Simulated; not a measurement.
# Convergence of InGaP2 with the k-point mesh

Method: DFT r2SCAN, scalar-relativistic, plane waves, PAW.

```
CELL_PARAMETERS angstrom
1.99720 1.19035 6.54957
-2.04309 1.21045 6.56005
-0.00555 -2.37537 6.55032
ATOMIC_POSITIONS crystal
In 0.50565 0.47868 0.51565
Ga 0.99968 0.99854 0.00657
P 0.15568 0.12516 0.07929
P 0.61578 0.62359 0.64903
```

| Item | Value |
| --- | --- |
| plane-wave cutoff | 500 eV |
| occupation rule | Gaussian smearing, 0.02 eV |
| spin treatment | unpolarised |

The atoms are held and the k-point mesh is swept. Energies are extrapolated to zero smearing and count from the reference run, 8×8×8. The cell was strained and its atoms displaced at random, so that forces don't vanish. The meshes are Γ-centred. Pressure is positive in compression.

Times are rough; the reference took 110 s on 1 thread of Oxide Virtual Turin-like Processor (Zen 5), with other jobs on the host, peak memory 0.96 GiB.

Q: One run gave ΔE = 2.43 meV/atom and P = -1.33 GPa. Which k-point mesh did it use, of 1×1×1, 2×2×2, 4×4×4, 6×6×6?

A: 6×6×6. All runs:

| mesh | ΔE (meV/atom) | P (GPa) | largest change of a force component (eV/Å) | gap on mesh (eV) | irreducible points | wall time (s) |
| --- | --- | --- | --- | --- | --- | --- |
| 1×1×1 | 4193 | 19.88 | 3.207 | 0.530 | 1 | 5.3 |
| 2×2×2 | 481 | 1.00 | 0.540 | 0.717 | 8 | 5.2 |
| 4×4×4 | 26.4 | -1.24 | 0.033 | 0.722 | 36 | 16 |
| 6×6×6 | 2.43 | -1.33 | 0.002 | 0.723 | 112 | 50 |
| 8×8×8 | 0.00 | -1.33 | 0.000 | 0.723 | 260 | 110 |

9 further runs of this set didn't finish or converge.